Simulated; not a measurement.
## TaCuN2: the effect of target pressure

TaCuN2:

```xyz
4
Lattice="1.5680 0.9053 5.8127 -1.5680 0.9053 5.8127 0.0000 -1.8106 5.8127" Properties=species:S:1:pos:R:3 pbc="T T T"
Ta    0.0000    0.0000    8.7190
Cu    0.0000    0.0000    0.0000
N     0.0000    0.0000   15.3629
N     0.0000    0.0000    2.0751
```

Alike in all runs:

| Property | Result |
| --- | --- |
| Program | unnamed code |
| Task | relaxation of cell and atoms |
| Functional | PBEsol |
| Potentials or basis | all-electron LAPW, scalar-relativistic |
| Basis error allowed | 0.002 eV/atom |
| k mesh | 10 × 10 × 10 |
| Occupations | fermi-dirac, width 0.05 eV |
| Spin | no spin polarisation |

Each run relaxes the cell or the atoms first.

Question: One run gave: relaxed volume 11.69 Å³/atom; gap on the mesh 0.26 eV. Which target pressure did it use?
A. 0 GPa
B. 5 GPa
C. 30 GPa
D. 20 GPa
E. 10 GPa

Answer: E.

```csv
target pressure,relaxed volume (Å³/atom),gap on the mesh (eV)
0 GPa,12.20,0.37
5 GPa,11.93,0.32
10 GPa,11.69,0.26
20 GPa,11.26,0.15
30 GPa,10.91,0.04
```

Caveats: spin-orbit coupling is left out, which moves the levels of the heavy elements.

A k mesh can miss the band edges.

Cost: 5 timed runs behind this (PBEsol cell relaxation; inputs of 4 atoms) needed 6.4 to 10 min of wall time each (median 8.7 min), on 2 threads of Intel Xeon Platinum 8259CL (Skylake/Cascade Lake). The hosts were shared, and the program was a development build.
